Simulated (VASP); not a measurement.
# k spacing (1/Å) for one kind of calculation, how far the need varies

VASP 6.6.1, charged layer. Wanted: energies over the neutral cell within 0.003 eV.

How a row was found: one setting at a time is tightened, the rest of the input stays as it is, and the loosest value from which all tighter runs agree with the tightest within half of the tolerance is taken.

| Material | Functional | k spacing (1/Å) |
|---|---|---|
| ZnSe (sheet) | PBEsol | 0.14 |
| P (sheet) | r2SCAN | 0.14 |
| MoS₂ (sheet) | PBEsol | 0.2 |
| Bi₂Se₃ (sheet) | LDA | 0.2 |
| HfS₂ (sheet) | r2SCAN | 0.2 |
| MgI₂ (sheet) | PBE | 0.3 |
| BN (sheet) | PBE | 0.3 |
| BN (sheet) | RPBE | 0.3 |

## The tuned input of one series: MgI₂ (sheet), charged layer

PBE; PAW potentials I, Mg (PBE set).

INCAR.step1:
```
SYSTEM = MgI2
PREC = Normal
ENCUT = 200
EDIFF = 1E-6
ISMEAR = 0
SIGMA = 0.05
LREAL = .False.
LASPH = .True.
ALGO = Normal
NELM = 150
LWAVE = .False.
LCHARG = .False.
GGA = PE
KPAR = 4
KERNEL_TRUNCATION/LTRUNCATE = .True.
KERNEL_TRUNCATION/IDIMENSIONALITY = 2
KERNEL_TRUNCATION/ISURFACE = 3
KERNEL_TRUNCATION/LCOARSEN = .False.
```

INCAR.step2, as INCAR.step1 but for:
```
+ NELECT = 15.9
```

INCAR.step3 changes the same tag again: NELECT = 15.95.

KPOINTS:
```
Automatic mesh
0
Gamma
  10 6 1
  0 0 0
```

POSCAR:
```
MgI2
1.0
    4.2021690308      0.0000000000      0.0000000000
    6.3032535461      3.6391851317      0.0000000000
    0.0000000000      0.0000000000     11.3465053608
I Mg
2 1
Direct
    0.0000000000      0.0000000000      0.3525314511
    0.0000000002      0.3333333332      0.6474685489
    0.0000000001      0.6666666666      0.4999999997
```

Commands (each step's output is kept before the next begins):
```
cat potpaw_PBE.64/I/POTCAR potpaw_PBE.64/Mg/POTCAR > POTCAR
cp INCAR.step1 INCAR
mpirun -np 4 vasp_std > vasp.out
rm WAVECAR CHG
cp INCAR.step2 INCAR
mpirun -np 4 vasp_std > vasp.out
rm WAVECAR CHG
cp INCAR.step3 INCAR
mpirun -np 4 vasp_std > vasp.out
```

Wall times: LDA relaxation (5 atoms), 13 min; PBEsol relaxation (2 runs, 3 to 4 atoms), 10 to 17 min each; PBE relaxation (2 runs, 2 to 3 atoms), 21 to 43 min each; RPBE relaxation (2 atoms), 66 min; r2SCAN relaxation (2 runs, 3 to 4 atoms), 58 min to 2.4 h each. They ran on 4 MPI ranks of various AMD EPYC and Intel Xeon processors. Each time covers all that its run computed. The hosts were shared, so the times are rough.
